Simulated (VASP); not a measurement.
Write the native input for VASP 6.6.1 that does the following.

```
Task                   : single point
Functional             : PBEsol
Potentials or basis    : VASP PAW PBE potentials, release 64 (Sn_d, S)
Cutoff                 : 520 eV
k mesh                 : 8 × 8 × 8
Occupations            : gaussian, width 0.02 eV
Spin                   : no spin polarisation
Dipole correction      : no
Further INCAR settings : ALGO = Normal; EDIFF = 1e-06; NBANDS = 17
```

The structure of SnS lies in POSCAR:

```
SnS
1.0
    0.0000000000      2.8697034061      2.8697034061
    2.8697034061      0.0000000000      2.8697034061
    2.8697034061      2.8697034061      0.0000000000
Sn S
1 1
Direct
    0.5000000000      0.5000000000      0.5000000000
    0.0000000000      0.0000000000      0.0000000000
```

Measurements of this composition are mostly on another form, of space group No. 62.

The input as run:

INCAR

```
SYSTEM = SnS
PREC = Accurate
ENCUT = 520
EDIFF = 1E-6
ISMEAR = 0
SIGMA = 0.02
LREAL = .False.
LASPH = .True.
NELM = 80
ALGO = Normal
ISIF = 2
LWAVE = .False.
LCHARG = .True.
GGA = PS
LELF = .True.
LVHAR = .True.
NBANDS = 17
```

KPOINTS

```
regular mesh
0
Gamma
  8 8 8
  0 0 0
```

Potentials or basis: VASP PAW PBE potentials, release 64 (Sn_d, S).

Launch:

```bash
$ cat potpaw_PBE.64/Sn_d/POTCAR potpaw_PBE.64/S/POTCAR > POTCAR
$ mpirun -np 1 vasp_std > vasp.out
```

Results of the run:

```
Pressure               : 0.0 GPa
Band gap on the k mesh : 0.70 eV, indirect (least direct gap 0.84 eV)
```

Caveat: the PAW data sets were made with another functional, which shifts forces and pressure a little; spin-orbit coupling is left out, which moves the levels of the heavy elements.

Wall time 32 s on 1 thread of AMD EPYC 7R13 Processor (Zen 3), with other jobs on the host, peak memory 0.15 GiB.
